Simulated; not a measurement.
## Deforming YbPb

```xyz
2
Lattice="3.5649 0.0000 0.0000 0.0000 3.5649 0.0000 0.0000 0.0000 4.5820" Properties=species:S:1:pos:R:3 pbc="T T T"
Yb    1.7824    1.7824    2.2910
Pb    0.0000    0.0000    0.0000
```

Atoms are numbered in the order listed.

The cell is the one relaxed in the Materials Project (mp-2673), not relaxed further here; entries there can be hypothetical.

Where the f shell is localised, expect the real compound to differ from this run without U.

Spin–orbit coupling is left out, though it moves levels of the heavy atoms by tenths of an eV or more.

These are results of DFT, LDA, PAW with the program's default frozen-core files, scalar-relativistic, not measurements.

Settings: a Γ-centred 12×12×9 k mesh, Fermi–Dirac smearing of 0.03 eV, cutoff 420 eV, no spin polarisation; the PAW files were made with PBE, and the program remakes their frozen cores for this functional.

The unchanged cell is at -4.35 GPa.

In a metal, stresses and small energies carry noise from the k mesh.

x, y and z are the Cartesian axes of the cell as listed; fractional coordinates follow a strain, and an engineering shear is twice the off-diagonal strain component.

(1) With this change (equal xy, yz and zx engineering shear strains of -3 %), what becomes of the energy and stress?

(2) With this change (z strained by -2 % at fixed volume), what becomes of the energy and stress?

(3) With this change (atom 2 (Pb) moved by (0.0000, 0.0000, 0.1200) Å), what becomes of the energy and stress and forces?

(4) What force constant does this one finite step give for Pb2 along its displacement (all its periodic images move with it)?

Results:

(1) Energy change +3.6 meV/atom; stress change (xx, yy, zz, yz, xz, xy) 0.09, 0.09, 0.17, 0.59, 0.59, 0.44 GPa, compression positive.

(2) Energy change -1.1 meV/atom; stress change (xx, yy, zz, yz, xz, xy) -0.21, -0.21, 0.52, 0.00, 0.00, 0.00 GPa, compression positive.

(3) Energy change +8.9 meV/atom; stress change (xx, yy, zz, yz, xz, xy) 0.32, 0.32, -0.05, 0.00, 0.00, 0.00 GPa, compression positive; change of the force on Pb2 (0.000, 0.000, -0.299) eV/Å.

(4) k = −ΔF·u/|u|² = 2.49 eV/Å², so the force pulls the atom back.

Run times: 4 timed runs behind this (inputs of 2 atoms) needed 7.5 to 28 s of wall time each, on one thread (processor not recorded). The program was a development build.
